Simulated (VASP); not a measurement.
# Ta2H (C222) in VASP: single point with PBEsol

Aim: the single point of Ta2H with PBEsol.

All numbers are computed with VASP 6.6.1; they aren't measurements. Logs are shortened: lines on timing, memory, paths and dates and some standing lists are left out, and cuts for length are marked.

## (1) The crystal as given

The structure is orthorhombic, space group C222 (No. 21). Conventional cell: a = 3.375 Å, b = 4.731 Å, c = 4.758 Å, α = 90.00°, β = 90.00°, γ = 90.00°. Around Ta (site symmetry 2) lie 2 H at 1.92 Å. Around H (site symmetry 222) lie 4 Ta at 1.92 Å.

The cell comes from a database or a generator and needn't be the stable form of this composition.

## (2) Single point, PBEsol

INCAR

```
SYSTEM = Ta2H
PREC     = Accurate       ! precision mode
ENCUT    = 520            ! plane-wave cutoff, eV
EDIFF    = 1E-6           ! SCF threshold, eV
ISMEAR   = 0              ! smearing method
SIGMA    = 0.1            ! smearing width, eV
LREAL    = .False.        ! projectors in reciprocal space
LASPH    = .True.         ! aspherical terms in the spheres
NELM     = 100            ! most SCF steps
ALGO     = Fast           ! electronic algorithm
ISIF     = 2              ! what is computed and relaxed
LWAVE    = .False.        ! write WAVECAR
LCHARG   = .True.         ! write CHGCAR
GGA      = PS             ! functional
LELF     = .True.         ! ELF
LVHAR    = .True.       
NBANDS   = 18             ! bands
```

KPOINTS

```
regular mesh
0
Gamma
  16 16 10
  0 0 0
```

POSCAR

```
Ta2H
1.0
    1.6876076504     -2.3656457611      0.0000000000
    1.6876076504      2.3656457611      0.0000000000
    0.0000000000      0.0000000000      4.7580068962
Ta H
2 1
Direct
    0.0000000000      0.5000000000      0.2642713373
    0.5000000000      0.0000000000      0.7357286627
    0.0000000000      0.0000000000      0.0000000000
```

Potentials or basis: VASP PAW PBE potentials, release 64 (Ta_pv, H).

The run is started by

```bash
cat potpaw_PBE.64/Ta_pv/POTCAR potpaw_PBE.64/H/POTCAR > POTCAR
mpirun -np 1 vasp_std > vasp.out
```

OUTCAR:

```text
SYSTEM = Ta2H
   PREC = Accurate
   ENCUT = 520
   EDIFF = 1E-6
   ISMEAR = 0
   LREAL = .False.
   LASPH = .True.
   NELM = 100
   ISIF = 2
   GGA = PS

 ion  position               nearest neighbor table
   1  0.000  0.500  0.264-   3 1.92   3 1.92   2 2.81   2 2.81   2 3.03   2 3.03   2 3.26   2 3.26
                             2 3.45   2 3.45
   2  0.500  0.000  0.736-   3 1.92   3 1.92   1 2.81   1 2.81   1 3.03   1 3.03   1 3.26   1 3.26
                             1 3.45   1 3.45
   3  0.000  0.000  0.000-   1 1.92   2 1.92   1 1.92   2 1.92

  LATTYP: Found a base centered orthorhombic cell.
 ALAT       =     3.3752153008
 B/A-ratio  =     1.4017747315
 C/A-ratio  =     1.4096898930

  Lattice vectors:

 A1 = (   1.6876076504,  -2.3656457611,   0.0000000000)
 A2 = (   1.6876076504,   2.3656457611,   0.0000000000)
 A3 = (   0.0000000000,   0.0000000000,   4.7580068962)

Analysis of symmetry for initial positions (statically):
=====================================================================
 Subroutine PRICEL returns:
 Original cell was already a primitive cell.

 Routine SETGRP: Setting up the symmetry group for a
 base centered orthorhombic supercell.

 Subroutine GETGRP returns: Found  4 space group operations
 (whereof  4 operations were pure point group operations)
 out of a pool of  8 trial point group operations.

The static configuration has the point symmetry D_2 .

Analysis of symmetry for dynamics (positions and initial velocities):
=====================================================================
 Subroutine PRICEL returns:
 Original cell was already a primitive cell.

 Routine SETGRP: Setting up the symmetry group for a
 base centered orthorhombic supercell.

 Subroutine GETGRP returns: Found  4 space group operations
 (whereof  4 operations were pure point group operations)
 out of a pool of  8 trial point group operations.

The dynamic configuration has the point symmetry D_2 .

 Subroutine INISYM returns: Found  4 space group operations
 (whereof  4 operations are pure point group operations),
 and found     1 'primitive' translations

----------------------------------------------------------------------------------------

                                     Primitive cell

  volume of cell :      37.9906

  direct lattice vectors                    reciprocal lattice vectors
     1.687607650 -2.365645761  0.000000000     0.296277396 -0.211358779  0.000000000
     1.687607650  2.365645761  0.000000000     0.296277396  0.211358779  0.000000000
     0.000000000  0.000000000  4.758006896     0.000000000  0.000000000  0.210172037

  length of vectors
     2.905907681  2.905907681  4.758006896     0.363940694  0.363940694  0.210172037

  position of ions in fractional coordinates (direct lattice)
     1.000000000  0.500000000  0.264271337
     0.500000000  1.000000000  0.735728663
     0.000000000  0.000000000  0.000000000

  ion indices of the primitive-cell ions
   primitive index   ion index
                 1           1
                 2           2
                 3           3

----------------------------------------------------------------------------------------

 KPOINTS: regular mesh

Automatic generation of k-mesh.
 Grid dimensions read from file:
 generate k-points for:   16   16   10

 Generating k-lattice:

  Cartesian coordinates                     Fractional coordinates (reciprocal lattice)
     0.018517337 -0.013209924  0.000000000     0.062500000 -0.000000000  0.000000000
     0.018517337  0.013209924  0.000000000    -0.000000000  0.062500000  0.000000000
     0.000000000  0.000000000  0.021017204     0.000000000  0.000000000  0.100000000

  Length of vectors
     0.022746293  0.022746293  0.021017204

  Shift w.r.t. Gamma in fractional coordinates (k-lattice)
     0.000000000  0.000000000  0.000000000

 Subroutine IBZKPT returns following result:
 ===========================================

 Found    438 irreducible k-points:

 Following reciprocal coordinates:
            Coordinates               Weight
  0.000000  0.000000  0.000000      1.000000
  0.062500  0.000000  0.000000      4.000000
  0.125000  0.000000  0.000000      4.000000
  0.187500  0.000000  0.000000      4.000000
  0.250000  0.000000  0.000000      4.000000
  0.312500  0.000000  0.000000      4.000000
[... 16 lines left out ...]
 -0.125000  0.062500  0.000000      4.000000
 -0.062500  0.062500  0.000000      2.000000
 [... further k-points ...]
   k-points           NKPTS =    438   k-points in BZ     NKDIM =    438   number of bands    NBANDS=     18
   number of dos      NEDOS =    301   number of ions     NIONS =      3
   total plane-waves  NPLWV =  20736
   dimension x,y,z NGX =    24 NGY =   24 NGZ =   36
   dimension x,y,z NGXF=    48 NGYF=   48 NGZF=   72
   ions per type =               2   1
   NGX,Y,Z   is equivalent  to a cutoff of  13.73, 13.73, 12.58 a.u.
   NGXF,Y,Z  is equivalent  to a cutoff of  27.46, 27.46, 25.16 a.u.
 SYSTEM =  Ta2H
   PREC   = accura    normal or accurate (medium, high low for compatibility)
   ISTART =      0    job   : 0-new  1-cont  2-samecut
   ICHARG =      2    charge: 1-file 2-atom 10-const
   ISPIN  =      1    spin polarized calculation?
   LNONCOLLINEAR =      F non collinear calculations
   LSORBIT =      F    spin-orbit coupling
   LASPH  =      T    aspherical Exc in radial PAW
   ENCUT  =  520.0 eV  38.22 Ry    6.18 a.u.   5.40  5.40  8.85*2*pi/ulx,y,z
   NELM   =    100;   NELMIN=  2; NELMDL= -5     # of ELM steps
   EDIFF  = 0.1E-05   stopping-criterion for ELM
   LREAL  =      F    real-space projection
   EDIFFG = 0.1E-04   stopping-criterion for IOM
   NSW    =      0    number of steps for IOM
   IBRION =     -1    ionic relax: 0-MD 1-quasi-New 2-CG
   NFREE  =      0    steps in history (QN), initial steepest desc. (CG)
   ISIF   =      2    stress and relaxation
   ISYM   =      2    0-nonsym 1-usesym 2-fastsym
   POTIM  = 0.5000    time-step for ionic-motion
   TEBEG  =    0.0;   TEEND  =   0.0 temperature during run
   PSTRESS=    0.0 pullay stress
   NELECT =      23.0000    total number of electrons
   NUPDOWN=      -1.0000    fix difference up-down
   EMIN   =  10.00;   EMAX   =-10.00  energy-range for DOS
   EFERMI =   0.00;   METHOD = LEGACY
   ISMEAR =     0;   SIGMA  =   0.10  broadening in eV -4-tet -1-fermi 0-gaus
   EFERMI_NEDOS =   21; number of points for ismear=-14 and -15
   IALGO  =     68    algorithm
   IMIX   =      4    mixing-type and parameters
     AMIX     =   0.40;   BMIX     =  1.00
     AMIX_MAG =   1.60;   BMIX_MAG =  1.00
  volume/ion in A,a.u.               =      12.66        85.46
  Fermi-wavevector in a.u.,A,eV,Ry     =   1.384922  2.617123 26.096101  1.918009
  Thomas-Fermi vector in A             =   2.509381
   LORBIT       =      0    0 simple, 1 ext, 2 COOP (PROOUT), +10 PAW based schemes
   GGA     = PS    functional components
   LHFCALC =     F    Hartree Fock is set to
   AEXX    =    0.0000 exact exchange contribution
   IVDW    =     0    specifies the selected vdW correction
   LEPSILON=     F    determine dielectric tensor
   LRPA    =     F    only Hartree local field effects (RPA)
 non-spin polarized calculation
 RMM-DIIS sequential band-by-band and
 Gauss-broadening in eV      SIGMA  =   0.10
  energy-cutoff  :      520.00
  volume of cell :       37.99
 maximum number of plane-waves:      1047
 NGX is ok and might be reduce to    24
   NGX = 11   NGY = 11   NGZ = 17

 number of electron      22.9999997 magnetization

 Free energy of the ion-electron system (eV)
  ---------------------------------------------------
  ext. energy  EPLUGINS =         0.00000000
  ---------------------------------------------------
  free energy    TOTEN  =       -28.96498353 eV

  energy without entropy =      -28.95809386  energy(sigma->0) =      -28.96153870

 E-fermi :   5.4381     XC(G=0): -12.7108

 val. band max:        5.4351880208   @ k =  -0.1875   0.0625   0.2000
 cond. band min:       5.4384182173   @ k =  -0.2500   0.1875   0.4000
 fundamental gap:      0.0032301965
 Fermi energy:         5.4380655048

 k-point     1 :       0.0000    0.0000    0.0000
  band No.  band energies     occupation
      1     -28.9770      2.00000
      2     -28.2272      2.00000
      3     -27.9167      2.00000
      4     -27.9165      2.00000
      5     -27.8909      2.00000
      6     -27.8547      2.00000
[... 10 lines left out ...]
     17       9.6886      0.00000
     18      12.5412      0.00000

 k-point     2 :       0.0625    0.0000    0.0000
  band No.  band energies     occupation
      1     -28.9642      2.00000
      2     -28.2404      2.00000
      3     -27.9364      2.00000
      4     -27.9216      2.00000
      5     -27.9099      2.00000
      6     -27.8671      2.00000
[... 10 lines left out ...]
     17       9.8098      0.00000
     18      12.5781      0.00000

 k-point     3 :       0.1250    0.0000    0.0000
  band No.  band energies     occupation
      1     -28.9268      2.00000
      2     -28.2847      2.00000
      3     -28.0092      2.00000
      4     -27.9615      2.00000
      5     -27.9355      2.00000
      6     -27.8814      2.00000
[... 10 lines left out ...]
     17       9.9828      0.00000
     18      12.7707      0.00000

 k-point     4 :       0.1875    0.0000    0.0000
  band No.  band energies     occupation
      1     -28.8674      2.00000
      2     -28.3672      2.00000
      3     -28.1395      2.00000
      4     -28.0021      2.00000
      5     -27.9631      2.00000
      6     -27.8940      2.00000
[... 375 lines left out ...]
      4     -28.0113      2.00000
      5     -27.9387      2.00000
      6     -27.8973      2.00000
[... 10 lines left out ...]
     17      10.3891      0.00000
     18      12.9274      0.00000

 k-point    23 :      -0.1250    0.0625    0.0000
  band No.  band energies     occupation
      1     -28.9398      2.00000
      2     -28.2772      2.00000
      3     -28.0109      2.00000
      4     -27.9782      2.00000
      5     -27.9188      2.00000
      6     -27.8850      2.00000
[... 10 lines left out ...]
     17      10.3792      0.00000
     18      12.5554      0.00000

 k-point    24 :      -0.0625    0.0625    0.0000
  band No.  band energies     occupation
      1     -28.9644      2.00000
      2     -28.2436      2.00000
      3     -27.9471      2.00000
      4     -27.9342      2.00000
      5     -27.9127      2.00000
      6     -27.8702      2.00000
[... 10 lines left out ...]
     17      10.0963      0.00000
     18      12.5006      0.00000

 [... further k-points ...]

------------------------ aborting loop because EDIFF is reached ----------------------------------------

  FORCE on cell =-STRESS in cart. coord.  units (eV):
  Direction    XX          YY          ZZ          XY          YZ          ZX
  --------------------------------------------------------------------------------------
  -------------------------------------------------------------------------------------
  Total        0.0322395      0.0430075      0.0524344      0.0000000      0.0000000      0.0000000
  in kB        1.3596344      1.8137529      2.2113160      0.0000000      0.0000000      0.0000000
  external PRESSURE =       1.7949011 kB  Pullay stress =       0.0000000 kB

 VOLUME and BASIS-vectors are now :
 -----------------------------------------------------------------------------
  energy-cutoff  :      520.00
  volume of cell :       37.99
      direct lattice vectors                 reciprocal lattice vectors
     1.687607650 -2.365645761  0.000000000     0.296277396 -0.211358779  0.000000000
     1.687607650  2.365645761  0.000000000     0.296277396  0.211358779  0.000000000
     0.000000000  0.000000000  4.758006896     0.000000000  0.000000000  0.210172037

 POSITION                                       TOTAL-FORCE (eV/Angst)
 -----------------------------------------------------------------------------------
      0.84380      1.18282      1.25740        -0.000000     -0.000000      0.015313
      0.84380     -1.18282      3.50060         0.000000     -0.000000     -0.015313
      0.00000      0.00000      0.00000         0.000000      0.000000      0.000000
 -----------------------------------------------------------------------------------
    total drift:                                0.000000     -0.000000      0.000000

  FREE ENERGIE OF THE ION-ELECTRON SYSTEM (eV)
  ---------------------------------------------------
  free  energy   TOTEN  =       -28.9649835267 eV

  energy  without entropy=      -28.9580938639  energy(sigma->0) =      -28.96153870
```

Run time: 2.2 min. Hardware: 1 thread of Intel Xeon Platinum 8488C (Sapphire Rapids), shared host; peak memory 0.37 GiB.

What came out:

```yaml
Free_energy: -28.9650 eV
Pressure: 0.2 GPa
Largest_force: 0.015 eV/Å
Band_gap_on_the_k_mesh: none (metal or under the smearing width)
```

Forces on the atoms (eV/Å):
```
Ta   0.000  0.000  0.015
Ta   0.000  0.000 -0.015
H    0.000  0.000  0.000
```

Caveat: the PAW data sets were made with another functional, which shifts forces and pressure a little. The run has no spin-orbit coupling, so splittings on Ta are missing.
